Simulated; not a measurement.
MnSe: the effect of functional

Crystal: MnSe.

```
Se Mn
1.0
     0.00000    2.94829    2.94829
     2.94829    0.00000    2.94829
     2.94829    2.94829    0.00000
Se Mn
1 1
Direct
  0.75000 0.75000 0.75000
  0.00000 0.00000 0.00000
```

The cell isn't the ideal one: volume scaled by 1.04.

Alike in all runs:

| Quantity | Value |
| --- | --- |
| Program | unnamed code |
| Task | single point |
| Potentials or basis | built-in PAW |
| k mesh | 8 × 8 × 8 |
| Occupations | fermi-dirac, width 0.05 eV |
| Spin | collinear spin, ferromagnetic start |
| Starting moments | [0.0, 4.0] μB |

```csv
functional,cutoff,pressure (GPa),moment (μB)
LDA,420 eV (not typed: the program's choice for these potentials),?,?
PBE,420 eV (not typed: the program's choice for these potentials),0.8,4.95
PBEsol,420 eV (not typed: the program's choice for these potentials),-1.9,4.94
r2SCAN,500 eV (not typed: the program's choice for these potentials),0.8,5.00
```

Question: What does the run with functional LDA give?

Answer: Pressure -4.5 GPa; moment 4.87 μB.

Caveats: a cell with one magnetic atom can't hold antiferromagnetic order, which such compounds often take; the PAW data sets come from PBE, with cores solved anew for the run's functional, which leaves a small shift of forces and pressure (some runs); the magnetic or orbital state may not be the lowest (some runs).

Wall time of the runs with 2 atoms in the input: PBE single point, 5.2 s; PBEsol single point, 5.2 s; LDA single point, 6.7 s; r2SCAN single point, 15 s. They ran on 2 threads of Arm Neoverse V1. Launch command: `dft run input.yaml --threads 2 --pin off --max-ram 5632MiB --backend cpu --events-out ev --progress --plain --runs-dir out`. This isn't a like-for-like benchmark. The hosts were shared, so the times are rough. The program was a development build.
